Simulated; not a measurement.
Space group P4/nmm:1 (No. 129). a = 4.391 Å, b = 4.391 Å, c = 6.240 Å, α = 90.00°, β = 90.00°, γ = 90.00°
```csv
atom,site,symmetry,x,y,z
Ag,2a,-4m2,0.0000,0.0000,0.0000
I,2c,4mm,0.5000,0.0000,0.3002
```

Equation of state of this AgI structure (not necessarily the ground state), with shape and atoms relaxed at each volume where symmetry leaves them free. Computed with DFT PBE+D3(BJ), scalar-relativistic, plane waves, PAW.

Plane waves to 420 eV, a k mesh through Γ of 6×6×6 on the computed 4-atom cell and Gaussian smearing (0.02 eV); no spin polarisation.

| V (Å³/atom) | E − E(largest V) (meV/atom) | P (GPa) | gap on mesh (eV) |
| --- | --- | --- | --- |
| 26.468 | 24.47 | 3.88 | 0.97 |
| 27.370 | 6.65 | 2.51 | 1.04 |
| 28.273 | -4.48 | 1.47 | 1.11 |
| 29.175 | -10.26 | 0.65 | 1.18 |
| 30.077 | -12.04 | 0.01 | 1.25 |
| 30.980 | -10.68 | -0.49 | 1.32 |
| 31.882 | -7.12 | -0.80 | 1.38 |
| 33.085 | 0.00 | -1.07 | 1.47 |

Q: Fit a third-order Birch–Murnaghan equation to E(V).

A: V0 = 30.10 Å³/atom, B0 = 18 GPa, B0' = 8.7.

Spin-orbit coupling is left out, which matters for the bands of heavy elements.

This form isn't the usual stable structure of the compound.

Cost: 8 runs of about 5.7 core-minutes in all, on Intel Xeon 6975P-C (Granite Rapids) (shared hosts).